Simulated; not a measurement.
**MgTe2 (Pa-3) at 2 levels of theory**

One geometry, relaxed with PBE; plane waves with PAW potentials, scalar-relativistic. No spin polarisation. Gaps are the least over mesh and band path; pressure is positive in compression.

```cif
data_structure
_symmetry_space_group_name_H-M 'Pa-3'
_symmetry_Int_Tables_number 205
_cell_length_a 7.1089
_cell_length_b 7.1089
_cell_length_c 7.1089
_cell_angle_alpha 90.000
_cell_angle_beta 90.000
_cell_angle_gamma 90.000
_cell_volume 359.25
loop_
_atom_site_label
_atom_site_type_symbol
_atom_site_symmetry_multiplicity
_atom_site_Wyckoff_symbol
_atom_site_fract_x
_atom_site_fract_y
_atom_site_fract_z
_atom_site_occupancy
Mg1 Mg 4 a 0.00000 0.00000 0.00000 1
Te1 Te 8 c 0.38668 0.38668 0.38668 1
```

| level | cutoff (eV) | k mesh | gap (eV) | pressure (GPa) |
| --- | --- | --- | --- | --- |
| PBE | 420 | 4×4×4 | 1.12 | 0.0 |

What comes out on the same cell with r2SCAN?

```json
{"level": "r2SCAN", "cutoff (eV)": "500", "k mesh": "4×4×4", "gap (eV)": "1.35", "pressure (GPa)": "-0.6"}
```

Spin-orbit coupling matters for the bands of heavy elements and is left out.

It was relaxed from a cell as deposited in COD.

Wall time of the runs with 12 atoms in the input, where recorded: PBE cell relaxation, 1.8 min; PBE single point, 2.6 min; r2SCAN single point, 4.6 min. They ran on one thread of Arm Neoverse V2. This isn't a like-for-like benchmark. The hosts were shared, so the times are rough. The program was a development build.
